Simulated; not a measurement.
Wanted: the native input for a run.

```yaml
Task: projected density of states
Functional: r2SCAN
Potentials_or_basis: built-in PAW
Cutoff: "500 eV (not typed: the program's choice for these potentials)"
k_mesh: 9 × 9 × 9
Occupations: fermi-dirac, width 0.05 eV
Spin: no spin polarisation
Hubbard_terms: Mo d U = 5 eV
Hubbard_projectors: ortho-atomic (the default)
Double_counting: fll (the default)
```

The system is Mo2N.

```xyz
6
Lattice="-2.1000 2.1000 4.0000 2.1000 -2.1000 4.0000 2.1000 2.1000 -4.0000" Properties=species:S:1:pos:R:3 pbc="T T T"
Mo    0.0000    0.0000    5.9360
Mo    2.1000    0.0000    3.9360
Mo    2.1000    0.0000    0.0640
Mo    0.0000    0.0000    2.0640
N     0.0000    2.1000    2.0000
N     0.0000    0.0000    0.0000
```

These files were run (other wordings do the same):

input.yaml

```yaml
crystal:
  lattice:
    - [-2.1, 2.1, 4.0]
    - [2.1, -2.1, 4.0]
    - [2.1, 2.1, -4.0]
  atoms:
    - { symbol: Mo, position: [0.742, 0.742, 0.0] }
    - { symbol: Mo, position: [0.492, 0.992, 0.5] }
    - { symbol: Mo, position: [0.008, 0.508, 0.5] }
    - { symbol: Mo, position: [0.258, 0.258, 0.0] }
    - { symbol: "N", position: [0.75, 0.25, 0.5] }
    - { symbol: "N", position: [0.0, 0.0, 0.0] }
hamiltonian:
  xc: r2scan
  pseudopotentials: { kind: paw }
  hubbard: { sites: [{ species: Mo, l: d, u_eff: 5.0 }] }
kpoints:
  mp_grid: { grid: [9, 9, 9] }
scf:
  occupations: { method: fermi_dirac, width: 0.05 }
  n_extra_bands: 15
output:
  forces: true
  stress: true
  eigenvalues: true
  dos: { projected: true, de: 0.05, nscf_kmesh: { grid: [14, 14, 14] } }
```

Potentials or basis: built-in PAW.

The run is started by

```sh
$ dft run input.yaml --threads 2 --pin off --max-ram 5632MiB --backend cpu --events-out ev --progress --plain --runs-dir out
```

Results of the run:

| Property | Result |
| --- | --- |
| Pressure | 10.0 GPa |
| Largest force | 1.086 eV/Å |
| Band gap on the k mesh | none (metal or under the smearing width) |
| Density of states at the Fermi level | 4.01 states/eV per cell |

Caveat: U without spin polarisation on a metal has little footing; the PAW data sets come from PBE, with cores solved anew for the run's functional, which leaves a small shift of forces and pressure; forces of over 1 eV/Å show positions far from the minimum, so gaps and moduli don't describe the material at rest.

Wall time 58 s on 2 threads of Arm Neoverse V1, with other jobs on the host, peak memory 1.3 GiB.
